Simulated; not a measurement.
Write the native input for the program that does the following.

| Property | Result |
| --- | --- |
| Task | single point |
| Functional | PBE |
| Potentials or basis | built-in PAW |
| Cutoff | 420 eV (not typed: the program's choice for these potentials) |
| k mesh | 7 × 7 × 3 |
| Occupations | fermi-dirac, width 0.05 eV |
| Spin | no spin polarisation |

The system is CdTe.

```
Te Cd
1.0
     4.62403    0.00000    0.00000
    -2.31201    4.00452    0.00000
     0.00000    0.00000   10.50007
Te Cd
3 3
Direct
  0.49736 0.49736 0.50000
  0.00000 0.50264 0.16667
  0.50264 0.00000 0.83333
  0.49388 0.49388 0.00000
  0.00000 0.50612 0.66667
  0.50612 0.00000 0.33333
```

Measurements of this composition are mostly on another form, of space group No. 216.

These files were run (other wordings do the same):

input.yaml

```yaml
crystal:
  lattice:
    - [4.6240263021, 0.0, 0.0]
    - [-2.312013151, 4.0045242454, 0.0]
    - [0.0, 0.0, 10.50007221]
  atoms:
    - { symbol: Te, position: [0.49735746, 0.49735746, 0.5] }
    - { symbol: Te, position: [0.0, 0.50264254, 0.1666666667] }
    - { symbol: Te, position: [0.50264254, 0.0, 0.8333333333] }
    - { symbol: Cd, position: [0.49388341, 0.49388341, 0.0] }
    - { symbol: Cd, position: [0.0, 0.50611659, 0.6666666667] }
    - { symbol: Cd, position: [0.50611659, 0.0, 0.3333333333] }
hamiltonian:
  xc: pbe
  pseudopotentials: { kind: paw }
kpoints:
  mp_grid: { grid: [7, 7, 3] }
scf:
  occupations: { method: fermi_dirac, width: 0.05 }
output:
  forces: true
  stress: true
  eigenvalues: true
```

Potentials or basis: built-in PAW.

Launch:

```console
$ dft run input.yaml --threads 2 --pin off --max-ram 5120MiB --backend cpu --events-out ev --progress --plain --runs-dir out
```

It gave:

```yaml
Pressure: -0.2 GPa
Band_gap_on_the_k_mesh: none (metal or under the smearing width)
```

It took 8.2 s on 2 threads of Arm Neoverse V2, with other jobs on the host, peak memory 0.52 GiB.
